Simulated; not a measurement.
# GaP: the effect of functional

Crystal: GaP.

```xyz
4
Lattice="1.9168 1.1066 6.3439 -1.9168 1.1066 6.3439 0.0000 -2.2133 6.3439" Properties=species:S:1:pos:R:3 pbc="T T T"
Ga    0.0000    0.0000   10.7458
Ga    0.0000    0.0000    8.2859
P     0.0000    0.0000   17.9395
P     0.0000    0.0000    1.0922
```

Measurements of this composition are mostly on another form, of space group No. 216.

The cell isn't the ideal one: volume scaled by 0.96.

Alike in all runs:

```yaml
Program: an electronic-structure code
Task: single point
Potentials_or_basis: all-electron LAPW, scalar-relativistic
Basis_error_allowed: 0.002 eV/atom
k_mesh: 8 × 8 × 8
Occupations: fermi-dirac, width 0.05 eV
Spin: no spin polarisation
```

Question: One run gave: gap on the mesh 1.07 eV; pressure 0.9 GPa; largest force 0.17 eV/Å. Which functional did it use?
A. PBEsol
B. r2SCAN
C. LDA

Answer: B.

| functional | cutoff | gap on the mesh (eV) | pressure (GPa) | largest force (eV/Å) |
| --- | --- | --- | --- | --- |
| LDA | 295 eV (chosen from the basis error) | 0.72 | -2.0 | 0.24 |
| PBEsol | 294 eV (chosen from the basis error) | 0.73 | 0.2 | 0.21 |
| r2SCAN | 294 eV (chosen from the basis error) | 1.07 | 0.9 | 0.17 |

A k mesh can miss the band edges.

Wall times with 4 atoms in the input: LDA single point, 23 s; PBEsol single point, 36 s; r2SCAN single point, 45 s. They ran on 2 threads of AMD EPYC 7R43 (Zen 3). Each time covers all that its run computed. The hosts were shared, so the times are rough. The program was a development build.
